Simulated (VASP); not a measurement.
Input of a VASP 6.6.1 run:

POSCAR

```
K2S
1.0
    0.0000000000      3.7069394613      3.7069394613
    3.7069394613      0.0000000000      3.7069394613
    3.7069394613      3.7069394613      0.0000000000
K S
2 1
Direct
    0.2500000000      0.2500000000      0.2500000000
    0.7500000000      0.7500000000      0.7500000000
    0.0000000000      0.0000000000      0.0000000000
```

File INCAR.step1:

```
ALGO = Normal
EDIFF = 1E-5
ENCUT = 520
GGA = PE
ISIF = 2
ISMEAR = -1
LASPH = True
LCHARG = False
LREAL = False
LWAVE = True
NELM = 60
PREC = Accurate
SIGMA = 0.05
```

Contents of INCAR.step2:

```
AEXX = 0.25
ALGO = Normal
EDIFF = 1E-7
ENCUT = 520
GGA = PE
HFSCREEN = 0.4
ISIF = 2
ISMEAR = -1
ISTART = 1
LASPH = True
LCHARG = False
LHFCALC = True
LREAL = False
LWAVE = False
NELM = 60
PREC = Accurate
PRECFOCK = Fast
SIGMA = 0.05
```

File KPOINTS:

```
k-points
0
Gamma
  3 3 3
```

Potentials or basis: VASP PAW PBE potentials, release 64 (K_sv, S).

Run with:

```console
$ cat potpaw_PBE.64/K_sv/POTCAR potpaw_PBE.64/S/POTCAR > POTCAR
$ cp INCAR.step1 INCAR
$ mpirun -np 1 vasp_std > vasp.out
$ cp INCAR.step2 INCAR
$ mpirun -np 1 vasp_std > vasp.out
```

**Question.** What does it give for the pressure?

**Answer.** 0.1 GPa.

**Question.** Estimate the band gap on the k mesh.

**Answer.** 2.95 eV, indirect (least direct gap 3.11 eV).

Caveat: the k mesh is coarse (spacing up to 0.49 Å⁻¹), so the values aren't converged, least of all with exact exchange; the PAW data sets were made with another functional, which shifts forces and pressure a little; an odd mesh through Γ misses points on the zone boundary, where band edges often lie.

The HSE(alpha single point behind this (3 atoms in its input) took 2.4 min of wall time on one MPI rank of Intel Xeon Platinum 8488C (Sapphire Rapids). The host was shared, so the time is rough.
